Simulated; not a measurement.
Mn2B:

```
CELL_PARAMETERS angstrom
-2.57400 2.57400 2.10400
2.57400 -2.57400 2.10400
2.57400 2.57400 -2.10400
ATOMIC_POSITIONS crystal
Mn 0.83700 0.66300 0.50000
Mn 0.33700 0.83700 0.17400
Mn 0.16300 0.33700 0.50000
Mn 0.66300 0.16300 0.82600
B 0.75000 0.75000 0.00000
B 0.25000 0.25000 0.00000
```

Base run:

| Quantity | Value |
| --- | --- |
| Program | unnamed code |
| Functional | PBEsol |
| Potentials or basis | built-in PAW |
| Cutoff | 420 eV (not typed: the program's choice for these potentials) |
| k mesh | 8 × 8 × 8 |
| Occupations | fermi-dirac, width 0.05 eV |
| Spin | no spin polarisation |

Its results: band gap on the k mesh none (metal or under the smearing width); pressure -25.1 GPa; largest force 0.257 eV/Å.

Question: The run is repeated on the same cell with these changes: spin from no spin polarisation to collinear spin, ferromagnetic start. What comes out?

Answer: Band gap on the k mesh none (metal or under the smearing width); pressure -20.3 GPa; net moment 0.00 μB per cell; site moments Mn +0.00, -1.44, -0.00, +1.44; B -0.00 μB; largest force 0.284 eV/Å.

Caveats: the PAW data sets come from PBE, with cores solved anew for the run's functional, which leaves a small shift of forces and pressure; the starting moments weren't kept (some runs).

Time and hardware: of two timed runs behind this (PBEsol single point; inputs of 6 atoms), the shorter took 6 s of wall time and the longer 13 min, on 2 threads of Arm Neoverse V1. Launch command: `dft run input.yaml --threads 2 --pin off --max-ram 5632MiB --backend cpu --events-out ev --progress --plain --runs-dir out`. The hosts were shared, and the program was a development build.
